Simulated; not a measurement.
MnRh (Pm-3m): the volume from the results

The reference geometry is a structure as deposited in COD; nothing is relaxed.

Settings: PBE, 13×13×13 k mesh, Fermi–Dirac smearing of 0.05 eV. PAW means the program on its default frozen-core files. Site moments are integrated in spheres about the atoms.

The run was typed so:

```yaml
crystal:
  lattice:
    - [3.044, 0.0, 0.0]
    - [0.0, 3.044, 0.0]
    - [0.0, 0.0, 3.044]
  atoms:
    - { symbol: Mn, position: [0.0, 0.0, 0.0], spin: 4.0 }
    - { symbol: Rh, position: [0.5, 0.5, 0.5] }
magnetization:
  spin_polarized: true
kpoints:
  mp_grid: { grid: [13, 13, 13] }
scf:
  occupations: { method: fermi_dirac, width: 0.05 }
hamiltonian:
  xc: pbe
  pseudopotentials: { kind: paw }
output:
  forces: true
  stress: true
  eigenvalues: true
  populations: true
  write_density: true
  write_potential: true
  elf: true
  volumetric_format: npy
```

Command: `dft run input.yaml --threads 1 --pin off --max-ram 3072MiB --backend cpu --events-out ev --progress --plain --runs-dir out`

The cell is scaled evenly, and every run starts from the same moments. Some of the runs:

```tsv
V/V₀	cell moment (μB)	largest site moment (μB)	F − F(V₀) (meV/atom)
0.72	3.41	2.62	1057
0.8	3.79	3.00	429
0.9	3.98	3.27	75
```

**Question.** Another run of the series gave cell moment (μB) = 4.28, largest site moment (μB) = 3.80, F − F(V₀) (meV/atom) = 205. At which V/V₀ was it made?
A. 0.85
B. 1.18
C. 0.95
D. 1.1
E. 1.05

**Answer.** B. V/V₀ = 1.18.

**Question.** Another run of the series gave cell moment (μB) = 4.14, largest site moment (μB) = 3.56, F − F(V₀) (meV/atom) = 26. At which V/V₀ was it made?
A. 0.95
B. 1.05
C. 1.1
D. 0.85
E. 1.18

**Answer.** B. V/V₀ = 1.05.

The whole series:

```
V/V₀  cell moment (μB)  largest site moment (μB)  F − F(V₀) (meV/atom)
0.72              3.41                      2.62                  1057
 0.8              3.79                      3.00                   429
0.85              3.91                      3.15                   207
 0.9              3.98                      3.27                    75
0.95              4.04                      3.38                    12
   1              4.10                      3.48                     0
1.05              4.14                      3.56                    26
 1.1              4.18                      3.65                    80
1.18              4.28                      3.80                   205
```

Under strong compression frozen cores are worth checking against an all-electron run. The magnetic state is the one that this cell and start allow. It needn't be the compound's measured order, which may need a larger cell or be absent.

Time and hardware: 9 timed runs behind this (inputs of 2 atoms) needed 6.1 to 8.3 s of wall time each (median 7 s), on one thread of Intel Xeon Platinum 8488C (Sapphire Rapids). The hosts were shared, and the program was a development build.
